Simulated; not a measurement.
# Al2Os (I4/mmm): zone-centre phonons and dielectric response

Perturbation theory with PBEsol in a PAW code on the PBEsol cell, ground state and force constants on a 10×10×10 mesh. Calculated for a static, non-magnetic cell.

The symmetry is I4/mmm (No. 139, tetragonal); conventional cell a = 3.156 Å, c = 8.296 Å, 13.77 Å³ an atom. Around Al lie 5 Os at 2.60–2.81 Å and 5 Al at 2.67–2.68 Å; around Os lie 10 Al at 2.60–2.81 Å.

Space group I4/mmm (No. 139). a = 3.156 Å, b = 3.156 Å, c = 8.296 Å, α = 90.00°, β = 90.00°, γ = 90.00°
```tsv
atom	site	symmetry	x	y	z
Al	4e	4mm	0.0000	0.0000	0.3385
Os	2a	4/mmm	0.0000	0.0000	0.0000
```

Optical modes without the longitudinal term:

| ω (cm⁻¹) | degeneracy | IR intensity, summed over the level ((D/Å)²/amu) |
| --- | --- | --- |
| 252 | 2 | 42.50 |
| 255 | 1 | 15.38 |
| 351 | 2 | 0.00 |
| 465 | 1 | 0.00 |

All optical modes at Γ are real, from 252 to 465 cm⁻¹ without the longitudinal term; this says nothing of other wave vectors. The long-range field leaves the highest mode where it is. By the program's warning the force constants, and with them frequencies and ε⁰, aren't converged on this mesh. Of the real levels 2 are infrared active, the strongest at 252 cm⁻¹.

The clamped-ion dielectric constant comes out as 16.74 along x and y, 17.76 along z. With the ions relaxed, ε⁰ is 34.0 along x and y, 30.0 along z. Born charges, averaged over directions: Al +2.96, Os -5.91 e.

For comparison, on the r2SCAN cell the mean ε∞ is 15.38 with r2SCAN (ground state on 10×10×10; least gap 0.46 eV), 16.99 with PBE.

No spin-orbit coupling is included; it can move band edges with weight on the heavy atoms by tenths of an eV.

Cost: 8 timed runs behind this took 5.6 s to 5.1 min of wall time each (median 18 s), on 2 threads of Intel Xeon Platinum 8259CL (Skylake/Cascade Lake). For example: PBE band structure (3 atoms), 5.6 s; PBEsol relaxation (3 atoms), 11 s; PBE relaxation (3 atoms), 12 s; r2SCAN single point (3 atoms), 13 s; r2SCAN relaxation (3 atoms), 22 s; PBEsol phonon run, 2.4 min. Each time covers all that its run computed. The hosts were shared, and the program was a development build.
